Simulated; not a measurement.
# Y2Ge2O7: gradients and densities at the nuclei

Wanted: quadrupolar parameters for every site of Y2Ge2O7, with a sense of how robust they are. The cell is a computed entry of the Materials Project. Planned: a single point, then r2SCAN, then PBE+SOC.

Method: DFT, PBE, plane-wave PAW, default files, scalar-relativistic, as far as a step names no other.

1 further run of the same task is left out (it didn't finish).

### 1 The system as given

The structure is cubic, space group Fd-3m (No. 227). Conventional cell: a = 9.920 Å, b = 9.920 Å, c = 9.920 Å, α = 90.00°, β = 90.00°, γ = 90.00°. Y (site symmetry -3m) has 8 O at 2.15 to 2.46 Å as nearest neighbours. Ge (site symmetry -3m) is surrounded by 6 O at 1.91 Å. O (site symmetry 2mm) is surrounded by 2 Ge at 1.91 Å and 2 Y at 2.46 Å. O (site symmetry -43m) has 4 Y at 2.15 Å as nearest neighbours.

Structure file:

```
CELL_PARAMETERS angstrom
0.00000 4.96008 4.96008
4.96008 0.00000 4.96008
4.96008 4.96008 0.00000
ATOMIC_POSITIONS crystal
Y 0.12500 0.62500 0.12500
Y 0.12500 0.12500 0.62500
Y 0.62500 0.12500 0.12500
Y 0.12500 0.12500 0.12500
Ge 0.62500 0.62500 0.62500
Ge 0.12500 0.62500 0.62500
Ge 0.62500 0.62500 0.12500
Ge 0.62500 0.12500 0.62500
O 0.29842 0.70158 0.70158
O 0.54842 0.95158 0.95158
O 0.70158 0.70158 0.29842
O 0.29842 0.29842 0.70158
O 0.00000 0.00000 0.00000
O 0.29842 0.70158 0.29842
O 0.70158 0.29842 0.70158
O 0.95158 0.54842 0.95158
O 0.54842 0.54842 0.95158
O 0.95158 0.95158 0.54842
O 0.25000 0.25000 0.25000
O 0.54842 0.95158 0.54842
O 0.70158 0.29842 0.29842
O 0.95158 0.54842 0.54842
```

### 2 Single point at the given positions

The input, input.yaml:

```yaml
crystal:
  lattice:
    - [0.0, 4.96008398, 4.96008398]
    - [4.96008398, 0.0, 4.96008398]
    - [4.96008398, 4.96008398, 0.0]
  atoms:
    - { symbol: "Y", position: [0.125, 0.625, 0.125] }
    - { symbol: "Y", position: [0.125, 0.125, 0.625] }
    - { symbol: "Y", position: [0.625, 0.125, 0.125] }
    - { symbol: "Y", position: [0.125, 0.125, 0.125] }
    - { symbol: Ge, position: [0.625, 0.625, 0.625] }
    - { symbol: Ge, position: [0.125, 0.625, 0.625] }
    - { symbol: Ge, position: [0.625, 0.625, 0.125] }
    - { symbol: Ge, position: [0.625, 0.125, 0.625] }
    - { symbol: O, position: [0.29841889, 0.70158111, 0.70158111] }
    - { symbol: O, position: [0.54841889, 0.95158111, 0.95158111] }
    - { symbol: O, position: [0.70158111, 0.70158111, 0.29841889] }
    - { symbol: O, position: [0.29841889, 0.29841889, 0.70158111] }
    - { symbol: O, position: [0.0, 0.0, 0.0] }
    - { symbol: O, position: [0.29841889, 0.70158111, 0.29841889] }
    - { symbol: O, position: [0.70158111, 0.29841889, 0.70158111] }
    - { symbol: O, position: [0.95158111, 0.54841889, 0.95158111] }
    - { symbol: O, position: [0.54841889, 0.54841889, 0.95158111] }
    - { symbol: O, position: [0.95158111, 0.95158111, 0.54841889] }
    - { symbol: O, position: [0.25, 0.25, 0.25] }
    - { symbol: O, position: [0.54841889, 0.95158111, 0.54841889] }
    - { symbol: O, position: [0.70158111, 0.29841889, 0.29841889] }
    - { symbol: O, position: [0.95158111, 0.54841889, 0.54841889] }
kpoints:
  mp_grid: { grid: [4, 4, 4] }
scf:
  occupations: { method: fermi_dirac, width: 0.02 }
hamiltonian:
  xc: pbe
  pseudopotentials: { kind: paw }
output:
  forces: true
  stress: true
  populations: true
  efg:
    quadrupole_moments_barn: { Ge: -0.196, O: -0.02558 }
    contact_densities: true
```

Started as:

```bash
dft run input.yaml --threads 1 --pin off --max-ram 2560MiB --backend cpu --events-out ev --progress --plain --runs-dir out
```

The program printed:

```text
Warning: RAYON_NUM_THREADS=1 ignored (pool sized by the plan → 1); use --threads N
Y: output.efg is read without spin–orbit coupling, which moves field gradients at and beside such atoms by some per cent and up to a factor of two; PAW files take it under magnetization.noncollinear and magnetization.spin_orbit
Engine: dft, aarch64-unknown-linux-gnu
Pseudopotentials: kind: paw
Pseudopotential: Y, paw, valence charge 11, recommended cutoff 420 eV (normal), Y.paw
Pseudopotential: Ge, paw, valence charge 14, recommended cutoff 420 eV (normal), Ge.paw
Pseudopotential: O, paw, valence charge 6, recommended cutoff 420 eV (normal), O.paw
Functional definition: PBE
  parameter kappa = 0.804
  parameter beta = 0.06672455060314922
  exchange = pbe_x(kappa = kappa, mu = beta*pi^2/3)
  correlation = pbe_c(beta = beta)
Crystal: 22 atoms, lattice volume = 244.060 Å³
Basis set: ecut = 420 eV, 4693 PW (Γ), exchange–correlation on 96×96×96 points (8 copies of the dense FFT grid, shifted against one another)
Bands: 114, of which v1, the nominal top of the filled ones, is band 92 counted from 1 (91 counted from 0)
Symmetry: 48 space group operations
Space group: Fd-3m (ITA 227), of the structure as read, at distance tolerance 6.2e-5 Å
k-points: 8 of 64
Non-local potential: Y, projectors of the file, l = 0: 3, l = 1: 2, l = 2: 2, l = 3: 1
Non-local potential: Ge, projectors of the file, l = 0: 2, l = 1: 2, l = 2: 3, l = 3: 1
Non-local potential: O, projectors of the file, l = 0: 2, l = 1: 2, l = 2: 1
PAW form: soft (Blöchl's): semilocal exchange-correlation on the pseudo side does not see the compensation charge
PAW one-centre angular grid: Y, 590 points (default); XC on 64 Gauss nodes
PAW one-centre angular grid: Ge, 590 points (default); XC on 64 Gauss nodes
PAW one-centre angular grid: O, 110 points (default); XC on 64 Gauss nodes
Initial density: superposition of atomic densities (neutral atoms: chi_scale 0, normalization atom), corrected by the library's trained network
Initial wavefunctions: pseudopotential atomic-orbital guess
Functional: x = pbe(κ = 0.804, μ = 0.2195149727645171), c = pbe(β = 0.06672455060314922)
SCF iter   1: F=—  HF=-40540.878861 eV  |F-HF|=—  |Δ(HF+E_count)|=         —  Δρ=2.12e-3  dr2=6.89e-3  ethr=1.77e-3  ⟨swp⟩=6.1  Hψ=3371  notcnv=0  defer=46
preconditioner: auto → Resta (q_TF=auto, 2.603 Å⁻¹)  ε∞=3.8  [insulator: Δε(μ)=3.400 eV  Ē_g=18.939 eV  σ=0.020 eV  W_gap=1.00  n_scr=64 (ndim 8)  ℏωp=31.5 eV  f_vac=0.019  D(μ)=0.00/eV (n_scr^D=0)  ε∞_Penn≈3.8]
SCF iter   2: F=—  HF=-40540.879221 eV  |F-HF|=—  |Δ(HF+E_count)|=   3.60e-4  Δρ=9.15e-4  dr2=7.87e-4  ethr=3.74e-6  ⟨swp⟩=2.0  Hψ=1566  notcnv=0  defer=122
SCF iter   3: F=—  HF=-40540.880173 eV  |F-HF|=—  |Δ(HF+E_count)|=   9.52e-4  Δρ=4.81e-4  dr2=2.55e-4  ethr=4.28e-7  ⟨swp⟩=2.0  Hψ=1077  notcnv=0  defer=122
SCF iter   4: F=—  HF=-40540.880635 eV  |F-HF|=—  |Δ(HF+E_count)|=   4.62e-4  Δρ=1.16e-4  dr2=2.34e-5  ethr=1.39e-7  ⟨swp⟩=2.0  Hψ=1312  notcnv=0  defer=122
SCF iter   5: F=—  HF=-40540.880624 eV  |F-HF|=—  |Δ(HF+E_count)|=   1.15e-5  Δρ=3.76e-5  dr2=2.28e-6  ethr=1.27e-8  ⟨swp⟩=2.0  Hψ=1329  notcnv=0  defer=122
SCF iter   6: F=—  HF=-40540.880627 eV  |F-HF|=—  |Δ(HF+E_count)|=   3.39e-6  Δρ=6.85e-6  dr2=1.11e-7  ethr=1.24e-9  ⟨swp⟩=2.0  Hψ=1501  notcnv=0  defer=122
SCF iter   7: F=-40540.880627 eV  HF=-40540.880627 eV  |F-HF|=2.79e-9  |Δ(HF+E_count)|=   1.38e-7  Δρ=2.28e-6  dr2=1.03e-8  ethr=5.43e-11  ⟨swp⟩=10.4  Hψ=3597  notcnv=0
SCF 1 converged in 7 iterations: F = -40540.880627 eV  dr2 = 1.03e-8
SCF converged after 7 iterations
Free energy (F): -40540.880627 eV
Harris-Foulkes:  -40540.880627 eV  (|F-HF|=2.79e-9)
Internal energy: -40540.880627 eV  (E = F + TS)
E sigma→0 (E₀):  -40540.880627 eV
Fermi energy:    11.614575 eV
--- Per-component energies (eV) ---
  E_band       = -598.688263
  E_kinetic    = 4155.693865
  E_local      = -15548.520073  (includes V_loc(G=0)·N_el)
  E_nonlocal   = 2572.961754
  E_hartree    = 6313.968861
  E_xc         = -2039.960768
  E_vxc        = -2390.337189  (∫ρ·V_xc dr)
  E_paw        = -21626.566136  (= ΣΔE_a)
  E_vpaw       = -2016.463990  (= ΣTr[D̂ρ^β])
  E_aug_tail   = 0.036892  (compensation charges beyond the density's cutoff)
  E_ewald      = -14368.495023
  E_smearing   = -0.000000  (= −TS)
  E_closure    = 0.000000  (closes the sum)
  Σ components = -40540.880627   (vs F -40540.880627, Δ=0.00e0)
--- Forces (eV/Å), atoms counted from 1 ---
  atom   1  Y     -0.00000000     0.00000000     0.00000000
  atom   2  Y     -0.00000000     0.00000000    -0.00000000
  atom   3  Y     -0.00000000     0.00000000    -0.00000000
  atom   4  Y     -0.00000000     0.00000000     0.00000000
  atom   5  Ge     0.00000000    -0.00000000    -0.00000000
  atom   6  Ge     0.00000000     0.00000000     0.00000000
  atom   7  Ge     0.00000000    -0.00000000    -0.00000000
  atom   8  Ge     0.00000000     0.00000000    -0.00000000
  atom   9  O      0.26141676     0.00000000     0.00000000
  atom  10  O      0.26141676     0.00000000    -0.00000000
  atom  11  O      0.00000000    -0.00000000     0.26141676
  atom  12  O      0.00000000    -0.00000000    -0.26141676
  atom  13  O     -0.00000000    -0.00000000    -0.00000000
  atom  14  O      0.00000000    -0.26141676    -0.00000000
  atom  15  O     -0.00000000     0.26141676    -0.00000000
  atom  16  O     -0.00000000     0.26141676     0.00000000
  atom  17  O      0.00000000    -0.00000000    -0.26141676
  atom  18  O      0.00000000     0.00000000     0.26141676
  atom  19  O     -0.00000000     0.00000000    -0.00000000
  atom  20  O      0.00000000    -0.26141676    -0.00000000
  atom  21  O     -0.26141676    -0.00000000     0.00000000
  atom  22  O     -0.26141676    -0.00000000    -0.00000000
  max |Σ_I F_I| component: 2.17e-16 eV/Å
--- Stress (GPa, compression-positive) ---
        5.981233      -0.000000      -0.000000
        0.000000       5.981233       0.000000
       -0.000000       0.000000       5.981233
  P = ⅓ Tr σ = 5.9812 GPa (59.812 kbar)
--- PAW observables at the nuclei: V_zz in 10²¹ V/m², potentials from the cell's mean, atoms counted from 1 ---
  atom   1  Y  V_zz =   -12.794363   η = 0.0000   by run symmetry: allowed
            electrostatic potential = -5717.835153 V   contact ρ = 443890.537618 e/Å³
  atom   2  Y  V_zz =   -12.794363   η = 0.0000   by run symmetry: allowed
            electrostatic potential = -5717.835153 V   contact ρ = 443890.537618 e/Å³
  atom   3  Y  V_zz =   -12.794363   η = 0.0000   by run symmetry: allowed
            electrostatic potential = -5717.835153 V   contact ρ = 443890.537618 e/Å³
  atom   4  Y  V_zz =   -12.794363   η = 0.0000   by run symmetry: allowed
            electrostatic potential = -5717.835153 V   contact ρ = 443890.537618 e/Å³
  atom   5  Ge V_zz =    +1.491714   η = 0.0000   by run symmetry: allowed   C_q = -7.0696 MHz
            electrostatic potential = -4324.367683 V   contact ρ = 210206.201388 e/Å³
  atom   6  Ge V_zz =    +1.491714   η = 0.0000   by run symmetry: allowed   C_q = -7.0696 MHz
            electrostatic potential = -4324.367683 V   contact ρ = 210206.201388 e/Å³
  atom   7  Ge V_zz =    +1.491714   η = 0.0000   by run symmetry: allowed   C_q = -7.0696 MHz
            electrostatic potential = -4324.367683 V   contact ρ = 210206.201388 e/Å³
  atom   8  Ge V_zz =    +1.491714   η = 0.0000   by run symmetry: allowed   C_q = -7.0696 MHz
            electrostatic potential = -4324.367683 V   contact ρ = 210206.201388 e/Å³
  atom   9  O  V_zz =    +7.115793   η = 0.8790   by run symmetry: allowed   C_q = -4.4013 MHz
            electrostatic potential = -627.093065 V   contact ρ = 2156.849364 e/Å³
  atom  10  O  V_zz =    +7.115793   η = 0.8790   by run symmetry: allowed   C_q = -4.4013 MHz
            electrostatic potential = -627.093065 V   contact ρ = 2156.849364 e/Å³
  atom  11  O  V_zz =    +7.115793   η = 0.8790   by run symmetry: allowed   C_q = -4.4013 MHz
            electrostatic potential = -627.093065 V   contact ρ = 2156.849364 e/Å³
  atom  12  O  V_zz =    +7.115793   η = 0.8790   by run symmetry: allowed   C_q = -4.4013 MHz
            electrostatic potential = -627.093065 V   contact ρ = 2156.849364 e/Å³
  atom  13  O  V_zz =    -0.000000   η = 0.0000   by run symmetry: forbidden   C_q = +0.0000 MHz
            electrostatic potential = -627.170788 V   contact ρ = 2156.657150 e/Å³
  atom  14  O  V_zz =    +7.115793   η = 0.8790   by run symmetry: allowed   C_q = -4.4013 MHz
            electrostatic potential = -627.093065 V   contact ρ = 2156.849364 e/Å³
  atom  15  O  V_zz =    +7.115793   η = 0.8790   by run symmetry: allowed   C_q = -4.4013 MHz
            electrostatic potential = -627.093065 V   contact ρ = 2156.849364 e/Å³
  atom  16  O  V_zz =    +7.115793   η = 0.8790   by run symmetry: allowed   C_q = -4.4013 MHz
            electrostatic potential = -627.093065 V   contact ρ = 2156.849364 e/Å³
  atom  17  O  V_zz =    +7.115793   η = 0.8790   by run symmetry: allowed   C_q = -4.4013 MHz
            electrostatic potential = -627.093065 V   contact ρ = 2156.849364 e/Å³
  atom  18  O  V_zz =    +7.115793   η = 0.8790   by run symmetry: allowed   C_q = -4.4013 MHz
            electrostatic potential = -627.093065 V   contact ρ = 2156.849364 e/Å³
  atom  19  O  V_zz =    -0.000000   η = 0.0000   by run symmetry: forbidden   C_q = +0.0000 MHz
            electrostatic potential = -627.170788 V   contact ρ = 2156.657150 e/Å³
  atom  20  O  V_zz =    +7.115793   η = 0.8790   by run symmetry: allowed   C_q = -4.4013 MHz
            electrostatic potential = -627.093065 V   contact ρ = 2156.849364 e/Å³
  atom  21  O  V_zz =    +7.115793   η = 0.8790   by run symmetry: allowed   C_q = -4.4013 MHz
            electrostatic potential = -627.093065 V   contact ρ = 2156.849364 e/Å³
  atom  22  O  V_zz =    +7.115793   η = 0.8790   by run symmetry: allowed   C_q = -4.4013 MHz
            electrostatic potential = -627.093065 V   contact ρ = 2156.849364 e/Å³
--- Band table (eV; the first three rows and the last of 8) ---
  k-point 0: bands = ["-30.0262", "-29.9388", "-29.9388", "-29.9388", "-13.4627", "-13.4627", "-13.4087", "-13.4087", "-13.4087", "-13.2581", "-13.2581", "-13.2581", "-13.1831", "-13.1657", "-13.1657", "-13.1657", "-13.1563", "-13.1563", "-13.1563", "-13.1448", "-13.1448", "-13.1438", "-13.1438", "-13.1438", "-12.1122", "-10.5196", "-10.5196", "-10.5196", "-10.4802", "-10.4802", "-9.9773", "-9.9773", "-9.9773", "-9.8785", "-9.8785", "-9.8785", "-9.0502", "-7.3598", "-7.1126", "-7.1126", "-7.1126", "-6.6301", "-6.6301", "-6.6277", "-6.6272", "-6.6272", "-6.6272", "-5.6620", "-5.6620", "-4.4101", "2.3413", "2.3413", "2.3413", "4.4875", "4.4875", "4.4875", "4.9237", "5.8443", "5.8443", "5.8443", "5.8521", "5.8521", "5.8521", "5.8795", "6.7811", "6.7811", "6.7811", "7.8207", "7.8207", "7.8207", "8.0612", "8.0612", "8.1414", "8.1414", "8.1414", "8.3089", "8.3089", "8.3089", "8.3913", "8.3913", "8.3913", "8.7957", "8.7957", "9.0458", "9.0458", "9.0458", "9.4457", "9.4457", "9.4457", "9.7101", "9.7101", "9.7101", "13.2956", "14.9964", "14.9964", "14.9964", "15.4566", "15.4566", "17.3871", "17.6277", "17.6277", "17.6277", "17.6524", "17.6524", "17.6524", "17.9769", "17.9769", "17.9778", "17.9778", "17.9778", "18.2183", "18.6133", "18.6133", "18.6133"]
  k-point 1: bands = ["-30.0171", "-29.9481", "-29.9388", "-29.9388", "-13.4533", "-13.4533", "-13.4062", "-13.3981", "-13.3981", "-13.2837", "-13.2837", "-13.2581", "-13.1815", "-13.1662", "-13.1650", "-13.1650", "-13.1584", "-13.1556", "-13.1556", "-13.1467", "-13.1467", "-13.1446", "-13.1446", "-13.1439", "-11.9727", "-10.6322", "-10.5017", "-10.5017", "-10.4156", "-10.4156", "-10.3031", "-10.0183", "-10.0183", "-9.9240", "-9.9240", "-9.8779", "-8.7704", "-7.5873", "-7.0747", "-7.0747", "-6.9310", "-6.7305", "-6.7233", "-6.7233", "-6.5130", "-6.5130", "-6.2051", "-5.7153", "-5.7153", "-4.6683", "2.1388", "2.1388", "2.3132", "4.4530", "4.7812", "4.7812", "4.8589", "5.4781", "5.8158", "5.8158", "5.8636", "6.1453", "6.1453", "6.4632", "7.0006", "7.0189", "7.0189", "7.0808", "7.0808", "7.6308", "7.9525", "7.9525", "8.1406", "8.2047", "8.2834", "8.2834", "8.3715", "8.3715", "8.6695", "8.6695", "8.6984", "8.8381", "8.8841", "8.8841", "9.0713", "9.0713", "9.1289", "9.3481", "9.3481", "9.4734", "9.4734", "9.6266", "14.0186", "14.9253", "15.1636", "15.1636", "15.5287", "15.5287", "17.0721", "17.1105", "17.1105", "17.2687", "17.3430", "17.3430", "17.5206", "17.5206", "17.6161", "17.7414", "17.9584", "17.9584", "18.2488", "18.2488", "18.5661", "18.7392"]
  k-point 2: bands = ["-30.0045", "-29.9609", "-29.9389", "-29.9389", "-13.4469", "-13.4469", "-13.4036", "-13.3663", "-13.3663", "-13.3274", "-13.3274", "-13.2582", "-13.1794", "-13.1674", "-13.1644", "-13.1644", "-13.1604", "-13.1534", "-13.1534", "-13.1505", "-13.1505", "-13.1448", "-13.1448", "-13.1440", "-11.7693", "-10.8624", "-10.5123", "-10.5001", "-10.5001", "-10.2332", "-10.2332", "-10.1936", "-10.1936", "-9.9363", "-9.9363", "-9.8772", "-8.2164", "-8.1884", "-6.9950", "-6.9950", "-6.8547", "-6.8547", "-6.8476", "-6.4250", "-6.3730", "-6.3730", "-5.9528", "-5.7985", "-5.7985", "-5.0272", "1.9743", "1.9743", "2.2652", "4.4196", "4.7966", "5.0100", "5.0100", "5.3594", "5.9453", "6.0861", "6.0861", "6.2398", "6.2398", "6.6122", "6.6122", "7.1546", "7.2985", "7.3410", "7.5366", "7.5366", "7.6414", "7.7445", "7.7445", "8.2054", "8.2054", "8.2236", "8.2613", "8.3735", "8.3735", "8.7685", "8.7685", "8.7770", "8.7770", "8.8428", "8.8428", "9.0448", "9.1261", "9.1261", "9.2974", "9.4637", "9.7654", "9.7654", "14.8091", "15.0904", "15.3698", "15.3698", "15.7324", "15.7324", "16.0970", "16.4544", "16.4544", "16.9074", "17.1182", "17.1182", "17.2210", "17.2210", "17.6028", "17.8544", "17.9601", "17.9601", "18.0352", "18.0352", "18.5219", "18.8402"]
  k-point 7: bands = ["-29.9828", "-29.9828", "-29.9389", "-29.9389", "-13.4304", "-13.4304", "-13.3989", "-13.3989", "-13.3418", "-13.3418", "-13.3033", "-13.3033", "-13.1743", "-13.1743", "-13.1630", "-13.1630", "-13.1569", "-13.1569", "-13.1527", "-13.1527", "-13.1484", "-13.1484", "-13.1446", "-13.1446", "-11.3667", "-11.3667", "-10.5223", "-10.5223", "-10.2974", "-10.2974", "-10.2338", "-10.2338", "-10.0248", "-10.0248", "-10.0060", "-10.0060", "-7.8730", "-7.8730", "-7.6107", "-7.6107", "-6.7301", "-6.7301", "-6.5121", "-6.5121", "-6.0520", "-6.0520", "-5.8371", "-5.8371", "-5.6475", "-5.6475", "1.5414", "1.5414", "3.5594", "3.5594", "5.2713", "5.2713", "5.6035", "5.6035", "5.6337", "5.6337", "6.2692", "6.2692", "6.4259", "6.4259", "6.7949", "6.7949", "7.1395", "7.1395", "7.3829", "7.3829", "7.7117", "7.7117", "7.8282", "7.8282", "7.9629", "7.9629", "8.5614", "8.5614", "8.5882", "8.5882", "8.6696", "8.6696", "8.8399", "8.8399", "9.1747", "9.1747", "9.1790", "9.1790", "9.3936", "9.3936", "9.8693", "9.8693", "14.9043", "14.9043", "15.7521", "15.7521", "16.0137", "16.0137", "16.0576", "16.0576", "16.2475", "16.2475", "16.7104", "16.7104", "16.8296", "16.8296", "17.6630", "17.6630", "17.9508", "17.9508", "18.0589", "18.0589", "19.3146", "19.3146"]
--- Löwdin populations: 22 sites ---
  site symbol       q [e]
     0      Y      9.8324
     1      Y      9.8324
     2      Y      9.8324
     3      Y      9.8324
     4     Ge     12.5481
     5     Ge     12.5481
     6     Ge     12.5481
     7     Ge     12.5481
     8      O      6.7107
     9      O      6.7107
    10      O      6.7107
    11      O      6.7107
    12      O      6.6217
    13      O      6.7107
    14      O      6.7107
    15      O      6.7107
    16      O      6.7107
    17      O      6.7107
    18      O      6.6217
    19      O      6.7107
    20      O      6.7107
    21      O      6.7107
  spilling = 0.003835 (of n_electrons = 184.000000)
```

Run time: 43 s. Hardware: 1 thread of Arm Neoverse N1, shared host; peak memory 0.67 GiB.

At the end: gap on the mesh 3.42 eV, largest force 0.261 eV/Å, pressure 6.0 GPa.

Like atoms gathered into sites:

```tsv
site	atoms	first shell	V_zz (10²¹ V/m²)	η	C_Q (MHz)
Y	1, 2, 3, 4	8 O at 2.15–2.46 Å	-12.79	0.00	–
Ge	5, 6, 7, 8	6 O at 1.91 Å	1.49	0.00	-7.07 (⁷³Ge)
O9	9, 10, 11, 12, …	2 Ge at 1.91 Å, angle 133°; also 2 Y at 2.46 Å	7.12	0.88	-4.40 (¹⁷O)
O13	13, 19	4 Y at 2.15 Å	0.00	–	0 (¹⁷O)
```

C_Q = eQV_zz/h, which is 24.18 MHz for Q = 1 b and V_zz = 10²¹ V/m²; η = (V_xx − V_yy)/V_zz. Q values from Pyykkö, Mol. Phys. 116, 1328 (2018). A dash under C_Q marks elements without a common quadrupolar isotope.

Direction of the V_zz axis (Cartesian unit vector):

```csv
site,atom,x,y,z
Y,1,0.58,-0.58,0.58
Ge,5,0.58,0.58,0.58
O9,9,0.00,0.71,0.71
```

[end of part 1 of 3]
